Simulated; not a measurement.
A surface is cut from this relaxed crystal of ScPt:

```xyz
2
Lattice="3.2603 0.0000 0.0000 0.0000 3.2603 0.0000 0.0000 0.0000 3.2603" Properties=species:S:1:pos:R:3 pbc="T T T"
Sc    1.6301    1.6301    1.6301
Pt    0.0000    0.0000    0.0000
```

Miller indices refer to the conventional cell of Pm-3m (No. 221), a = 3.260 Å, b = 3.260 Å, c = 3.260 Å, α = 90.00°, β = 90.00°, γ = 90.00°.

Consider the (110) slab of 5 planes, 9.2 Å thick with 15 Å of vacuum as cut; outer planes ScPt (top) and ScPt (bottom), all atoms relaxed.

Theory: DFT PBEsol, scalar-relativistic, plane waves, PAW. Settings: cutoff 420 eV, Γ-centred mesh 11×8×1 on the computed 10-atom cell, Gaussian smearing of 0.10 eV; no spin polarisation. A dipole correction removes the field between periodic images along c.

Problem. Estimate the surface energy (mean of both faces).

Solution. 1.33 J/m².

Problem. Estimate the work function.

Solution. 3.66 eV.

Problem. The top two planes lie 2.305 Å apart in the bulk. How does relaxation change this?

Solution. The spacing becomes 2.197 Å (-4.7 %), and the top plane rumples by 0.247 Å.

Spin-orbit coupling is left out, which matters for the bands of heavy elements.

Timing: 4 of the runs behind this (inputs of 2 to 10 atoms) needed 10 s to 9.3 min of wall time each, on one thread of Arm Neoverse V2 (where recorded). Some hosts were shared, so the times are rough. The program was a development build.
